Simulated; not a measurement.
Input

```yaml
crystal:
  lattice:
    - [0.0, 2.5422164298, 2.5422164298]
    - [2.5422164298, 0.0, 2.5422164298]
    - [2.5422164298, 2.5422164298, 0.0]
  atoms:
    - { symbol: Th, position: [0.0, 0.0, 0.0] }
hamiltonian:
  xc: revpbe
  pseudopotentials:
    kind: paw
    paw:
      Th: "pseudopotentials/Th.paw"
basis:
  ecutwfc: 420
  fft_grid_basis: typed
kpoints:
  mp_grid: { grid: [18, 18, 18], shift: [0, 0, 0] }
magnetization:
  spin_polarized: false
scf:
  occupations: { method: fermi_dirac, width: 0.1 }
```

and its output:

```
Engine: dft, aarch64-unknown-linux-gnu
Pseudopotentials: kind: paw
Pseudopotential: Th, paw, valence charge 12, recommended cutoff 420 eV (normal) 
Functional definition: revPBE
  parameter kappa = 1.245
  parameter beta = 0.06672455060314922
  exchange = pbe_x(kappa = kappa, mu = beta*pi^2/3)
  correlation = pbe_c(beta = beta)
Crystal: 1 atoms, lattice volume = 32.860 Å³
Basis set: ecut = 420 eV, 645 PW (Γ)
Bands: 10, of which v1, the nominal top of the filled ones, is band 6 counted from 1 (5 counted from 0)
Symmetry: 48 space group operations
Space group: Fm-3m (ITA 225), of the structure as read, at distance tolerance 3.2e-5 Å
k-points: 195 of 5832
Non-local potential: Th, projectors of the file, l = 0: 3, l = 1: 2, l = 2: 2, l = 3: 3
PAW form: soft (Blöchl's): semilocal exchange-correlation on the pseudo side does not see the compensation charge
PAW frozen core: Th, regenerated for the run's functional, and the local potential with it (the file was generated under x = pbe(κ = 0.804, μ = 0.2195149727645171), c = pbe(β = 0.06672455060314922))
PAW one-centre angular grid: Th, 590 points (default); XC on 64 Gauss nodes
Initial density: superposition of atomic densities (neutral atoms: chi_scale 0, normalization atom), corrected by the library's trained network
Initial wavefunctions: pseudopotential atomic-orbital guess
Functional: x = revpbe(κ = 1.245, μ = 0.2195149727645171), c = pbe(β = 0.06672455060314922)
SCF iter   1: F=—  HF=-13246.625405 eV  |F-HF|=—  |Δ(HF+E_count)|=         —  Δρ=5.05e-3  dr2=3.46e-3  ethr=1.77e-3  ⟨swp⟩=4.1  Hψ=9738  notcnv=0
SCF iter   2: F=—  HF=-13246.626734 eV  |F-HF|=—  |Δ(HF+E_count)|=   1.33e-3  Δρ=2.96e-3  dr2=1.25e-3  ethr=2.88e-5  ⟨swp⟩=1.6  Hψ=3744  notcnv=0
SCF iter   3: F=—  HF=-13246.627335 eV  |F-HF|=—  |Δ(HF+E_count)|=   6.01e-4  Δρ=1.83e-4  dr2=5.82e-6  ethr=1.04e-5  ⟨swp⟩=2.7  Hψ=3228  notcnv=0
SCF iter   4: F=—  HF=-13246.627343 eV  |F-HF|=—  |Δ(HF+E_count)|=   7.66e-6  Δρ=3.33e-5  dr2=3.80e-7  ethr=4.85e-8  ⟨swp⟩=2.2  Hψ=2973  notcnv=0
iter 5 did not close the SCF: its close was put off for the readings that it lacked (scf_convergence_deferred on its scf_iter line)
SCF iter   5: F=-13246.627342 eV  HF=-13246.627342 eV  |F-HF|=3.03e-8  |Δ(HF+E_count)|=   9.22e-8  Δρ=1.09e-5  dr2=4.73e-8  ethr=3.16e-9  ⟨swp⟩=2.0  Hψ=3244  notcnv=0
SCF iter   6: F=-13246.627342 eV  HF=-13246.627342 eV  |F-HF|=8.11e-10  |Δ(HF+E_count)|=   1.24e-8  Δρ=2.25e-6  dr2=1.68e-9  ethr=3.94e-10  ⟨swp⟩=1.0  Hψ=6105  notcnv=0
SCF 1 converged in 6 iterations: F = -13246.627342 eV  dr2 = 1.68e-9
SCF converged after 6 iterations
Free energy (F): -13246.627342 eV
Harris-Foulkes:  -13246.627342 eV  (|F-HF|=8.11e-10)
Internal energy: -13246.580760 eV  (E = F + TS)
E sigma→0 (E₀):  -13246.604051 eV
Entropy (-TS):   -0.046582 eV (-46.582 meV/atom)
Fermi energy:    15.369055 eV
--- Per-component energies (eV) ---
  E_band       = -3.697435
  E_kinetic    = 224.979536
  E_local      = -326.255085  (includes V_loc(G=0)·N_el)
  E_nonlocal   = 158.769466
  E_hartree    = 80.908682
  E_xc         = -388.341816
  E_vxc        = -176.542452  (∫ρ·V_xc dr)
  E_paw        = -12061.708508  (= ΣΔE_a)
  E_vpaw       = -46.466937  (= ΣTr[D̂ρ^β])
  E_aug_tail   = -0.000001  (compensation charges beyond the density's cutoff)
  E_ewald      = -934.906232
  E_core_change = -0.026803  (= ΣΔE_core)
  E_smearing   = -0.046582  (= −TS)
  E_closure    = 0.000000  (closes the sum)
  Σ components = -13246.627342   (vs F -13246.627342, Δ=0.00e0)
```

Run time: the run behind this took 1.5 s on 4 threads (processor not recorded). The program was a development build.
